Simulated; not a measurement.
Input and command of a calculation (plane waves; scalar-relativistic PAW potentials unless the input names others):

```yaml
crystal:
  lattice:
    - [2.5087620658, 0.0, 0.0]
    - [-1.2543810329, 2.172651681, 0.0]
    - [0.0, 0.0, 26.0]
  atoms:
    - { symbol: B, position: [0.0, 0.0, 0.5] }
    - { symbol: "N", position: [0.6666666667, 0.3333333333, 0.5] }
  periodic: [true, true, false]
basis:
  ecutwfc: 420
kpoints:
  mp_grid: { grid: [12, 12, 1] }
hamiltonian:
  xc: pbe
  dispersion: d3bj
scf:
  occupations: { method: gaussian, width: 0.02 }
  conv_thr: 60
  max_iter: 80
output:
  forces: true
  eigenvalues: true
  stress: true
magnetization:
  noncollinear: true
  spin_orbit: true
```

```bash
dft run input.yaml --threads 1 --pin off --max-ram 3072MiB --backend cpu --events-out ev --progress --plain --runs-dir out
```

Will this input run?

The program refuses it, because of a keyword of another program (scf.conv_thr: not typed → 60). Without that key it is accepted.

Abridged log:
```
Error: YAML parse error: error: line 19 column 3: unknown field `conv_thr`, expected one of max_iter, algorithm, n_extra_bands, self_checks, convergence, lower_state_search, omitted_lower_state_checks, lower_solution_reach, mixing, occupations, eigensolver, initial_density, exx
  --> <input>:19:3
   |
17 | scf:
18 |   occupations: { method: gaussian, width: 0.02 }
19 |   conv_thr: 60
   |   ^ unknown field `conv_thr`, expected one of max_iter, algorithm, n_extra_bands, self_checks, convergence, lower_state_search, omitted_lower_state_checks, lower_solution_reach, mixing, occupations, eigensolver, initial_density, exx
20 |   max_iter: 80
21 | output:
   |
```